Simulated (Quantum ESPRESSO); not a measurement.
SnS2 (Berndtite-2T):

```
CELL_PARAMETERS angstrom
3.63900 0.00000 0.00000
-1.81950 3.15147 0.00000
0.00000 0.00000 5.86800
ATOMIC_POSITIONS crystal
Sn 0.00000 0.00000 0.00000
S 0.66667 0.33333 0.75000
S 0.33333 0.66667 0.25000
```

Base run:

```yaml
Program: Quantum ESPRESSO 7.5
Functional: LDA
Potentials_or_basis: GBRV 1.5 LDA
Cutoff: 925 eV
Density_cutoff: 7401 eV
k_mesh: 8 × 8 × 6, shifted
Occupations: fermi-dirac, width 0.05 eV
Spin: no spin polarisation
```

Its results: pressure -0.7 GPa; largest force 0.014 eV/Å.

Question: The run is repeated on the same cell with these changes: k mesh from 8 × 8 × 6, shifted to 2 × 2 × 2, shifted. What comes out?

Answer: Pressure 4.4 GPa; largest force 0.089 eV/Å.

Caveats: some runs use coarse meshes; the cell is more than 3 GPa from zero pressure, which shifts response properties (some runs).

Time and hardware: of two timed runs behind this (inputs of 3 atoms), the shorter took 4 min of wall time and the longer 34 min, on one thread of Intel Xeon at 2.5 GHz (Skylake/Cascade Lake). The hosts were shared, so the times are rough.
